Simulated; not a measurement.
# TiPd3: a fit and a missing row

TiPd3, Pm-3m, a = 3.867 Å. The structure is a COD entry; whether it is the stable form wasn't checked. The program: PBEsol, PAW, 420 eV, Γ-centred 12×12×12 mesh on 4 atoms, Gaussian smearing 0.10 eV; no spin polarisation. Symmetry fixes shape and atoms, so the cell is only scaled; pressure is positive in compression.

| V (Å³/atom) | P (GPa) |
| --- | --- |
| 13.592 | 15.01 |
| 14.025 | 6.83 |
| 14.459 | 0.00 |
| 14.893 | ? |
| 15.327 | -10.46 |

Task: Take V0 = 14.459 Å³/atom, fit the third-order Birch–Murnaghan form to the other rows, and predict the missing pressure.

Result: With the Eulerian strain f = ½[(V0/V)^(2/3) − 1] and y = P/[3f(1 + 2f)^(5/2)], the form is the line y = B0 + 1.5 B0 (B0′ − 4) f. Rows (f, y): 0.02104, 214.5; 0.01026, 210.9; -0.01906, 201.6. Means f = 0.004080, y = 209.00; Σ(Δf)² = 0.0008613, ΣΔfΔy = 0.2763; the slope is their ratio. y = 207.7 + 320.7 f GPa, so B0 = 207.7 GPa and B0′ = 4 + 2 × (320.7)/(3 × 207.7) = 5.03. At V = 14.893, f = -0.00976, y = 204.57 and P = -5.70 GPa. The run gave -5.71 GPa, so the fit is 0.01 GPa too high, a small miss on the scale of the series.

Cost: 5 runs of about 1.1 core-minutes in all, on Arm Neoverse V2 (shared hosts).